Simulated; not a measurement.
Runs of the program on EuN. Symmetry: Fm-3m, No. 225, cubic system. Conventional cell: a = 5.014 Å, b = 5.014 Å, c = 5.014 Å, α = 90.00°, β = 90.00°, γ = 90.00°. Eu (site symmetry m-3m) is surrounded by 6 N at 2.51 Å. N (site symmetry m-3m) has 6 Eu at 2.51 Å as nearest neighbours.

```csv
task,level,spin,fixed moment (μB),k mesh,cutoff (eV),points for each segment of the path,gap on the mesh (eV),pressure (GPa),moment (μB)
single point,PBE,"collinear, ferromagnetic start",8.8,8 × 8 × 8,420,-,-,12.6,8.80
single point,PBE,"collinear, program default start",0.0,8 × 8 × 8,420,-,-,-8.9,0.00
single point,PBE,"collinear, ferromagnetic start",3.5,8 × 8 × 8,420,-,-,-3.0,3.50
band structure,r2SCAN,"collinear, ferromagnetic start",-,9 × 9 × 9,500,14,none,2.1,(c)
single point,PBE,"collinear, ferromagnetic start",5.2,8 × 8 × 8,420,-,-,(a),5.20
band structure,r2SCAN,"non-collinear, ferromagnetic start, SOC",-,9 × 9 × 9,500,14,none,1.7,(b)
single point,PBE,"collinear, ferromagnetic start",1.8,8 × 8 × 8,420,-,-,-4.0,1.80
single point,PBE,"collinear, ferromagnetic start",10.5,8 × 8 × 8,420,-,-,31.9,10.50
```

Alike in all rows: potentials or basis built-in PAW; cell as given; smearing fermi-dirac 0.05 eV.

Question: Estimate the missing entries.

Answer: (a) -2.1; (b) 5.98; (c) 6.00.

Caveats: without U or exact exchange the f levels are misplaced, which can close gaps and shift moments and volumes; spin-orbit coupling is left out, which moves the levels of the heavy elements (some runs); a cell with one magnetic atom can't hold antiferromagnetic order, which such compounds often take (some runs); the total moment is fixed, so each spin has its own Fermi level (some runs); the thresholds are loose for stress (some runs); the magnetic or orbital state may not be the lowest (some runs); the PAW data sets come from PBE, with cores solved anew for the run's functional, which leaves a small shift of forces and pressure (some runs).

A k mesh can miss the band edges, and rows without SOC leave out spin-orbit coupling on Eu.

A gap of «none» marks a metal or a gap under the smearing width.

Wall-clock times with 2 atoms in the input: PBE single point (6 runs), 1.1 to 2.1 s each; r2SCAN band structure, 29 s; r2SCAN band structure with spin-orbit coupling, 1.9 min. They ran on 2 threads of Arm Neoverse V2. Launch command: `dft run input.yaml --threads 2 --pin off --max-ram 5632MiB --backend cpu --events-out ev --progress --plain --runs-dir out`. The times give a sense of scale, and aren't a controlled comparison. The hosts were shared with other jobs. The program was a development build.
